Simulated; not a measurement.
## A run on SnAu that went wrong

Someone meant to compute SnAu with PBEsol, plane waves and PAW and wrote this input.

```yaml
crystal:
  lattice:
    - [8.1522788116, -1.0e-10, 0.0]
    - [-4.0761394058, 7.0600805496, 0.0]
    - [0.0, 0.0, 10.4161745503]
  atoms:
    - { symbol: Sn, position: [0.3333333333, 0.6666666667, 0.25] }
    - { symbol: Sn, position: [0.6666666667, 0.3333333333, 0.75] }
    - { symbol: Au, position: [0.0, 0.0, 0.0] }
    - { symbol: Au, position: [0.0, 0.0, 0.5] }
basis:
  ecutwfc: 420
kpoints:
  mp_grid: { grid: [3, 3, 2] }
hamiltonian:
  xc: pbesol
scf:
  occupations: { method: gaussian, width: 0.1 }
  max_iter: 88
output:
  forces: true
  stress: true
  eigenvalues: true
```

Command:

```bash
dft run input.yaml --threads 1 --pin off --max-ram 2560MiB --backend cpu --events-out ev --progress --plain --runs-dir out
```

The program printed (HF is the Harris–Foulkes energy, dr2 the density residual in eV):

```text
Pseudopotential: Au, paw, valence charge 19, recommended cutoff 420 eV (normal)
Crystal: 4 atoms, lattice volume = 599.511 Å³
Basis set: ecut = 420 eV, 11729 PW (Γ), exchange–correlation on 120×120×144 points (8 copies of the dense FFT grid, shifted against one another)
Bands: 40, of which v1, the nominal top of the filled ones, is band 33 counted from 1 (32 counted from 0)
Symmetry: 24 space group operations
Space group: P63/mmc (ITA 194), of the structure as read, at distance tolerance 8.4e-5 Å
k-points: 6 of 18
PAW frozen core: Sn, regenerated for the run's functional, and the local potential with it (the file was generated under x = pbe(κ = 0.804, μ = 0.2195), c = pbe(β = 0.0667))
PAW frozen core: Au, regenerated for the run's functional, and the local potential with it (the file was generated under x = pbe(κ = 0.804, μ = 0.2195), c = pbe(β = 0.0667))
Initial density: superposition of atomic densities, corrected by the library's trained network
SCF iter   1: HF=-37902.180181 eV  Δρ=1.33e-2  dr2=7.15e0
SCF iter   2: HF=-37899.983398 eV  Δρ=1.39e-2  dr2=2.63e0
SCF iter   3: HF=-37900.196923 eV  Δρ=8.28e-3  dr2=2.20e0
SCF iter   4: HF=-37899.928205 eV  Δρ=3.29e-3  dr2=2.75e-1
   ...
SCF iter  13: HF=-37899.930838 eV  Δρ=2.17e-5  dr2=1.43e-5
SCF iter  14: HF=-37899.930837 eV  Δρ=1.84e-6  dr2=1.04e-7
SCF iter  15: F=-37899.930837 eV  HF=-37899.930837 eV  Δρ=9.80e-7  dr2=1.42e-8
SCF 1 converged in 15 iterations: F = -37899.930837 eV  dr2 = 1.42e-8
SCF converged after 15 iterations
Free energy (F): -37899.930837 eV
E sigma→0 (E₀):  -37899.852557 eV
Entropy (-TS):   -0.156560 eV (-39.140 meV/atom)
Fermi energy:    -1.777293 eV
--- Forces (eV/Å), atoms counted from 1 ---
  atom   1  Sn     0.00000000     0.00000000     0.00000000
  atom   2  Sn     0.00000000    -0.00000000     0.00000000
  atom   3  Au     0.00000000     0.00000000     0.00000000
  atom   4  Au     0.00000000     0.00000000     0.00000000
--- Stress (GPa, compression-positive) ---
       -0.969418       0.000000       0.000000
        0.000000      -0.969418       0.000000
        0.000000       0.000000      -0.612379
  P = ⅓ Tr σ = -0.8504 GPa (-8.504 kbar)
```

Task: The run finished without an error. What is wrong all the same?

Result: The fault is lattice vectors in bohr read as angstrom. Every length is 1.89 times too long, so the atoms are nearly free. The cure is the vectors in angstrom.

Fix (which also takes the mesh and iteration limit of the reference run):

```diff
 crystal:
   lattice:
-    - [8.1522788116, -1.0e-10, 0.0]
-    - [-4.0761394058, 7.0600805496, 0.0]
-    - [0.0, 0.0, 10.4161745503]
+    - [4.3139984447, 0.0, 0.0]
+    - [-2.1569992223, 3.736032245, 0.0]
+    - [0.0, 0.0, 5.512]
 kpoints:
-  mp_grid: { grid: [3, 3, 2] }
+  mp_grid: { grid: [12, 12, 8] }
 scf:
-  max_iter: 88
```

The mended run converges, with a pressure of 1.58 GPa, no gap. The faulty run's energy lay 3.67 eV per atom higher.

Time of the mended run: 22 s on 1 thread of Arm Neoverse V2 (shared host), peak memory 0.49 GiB.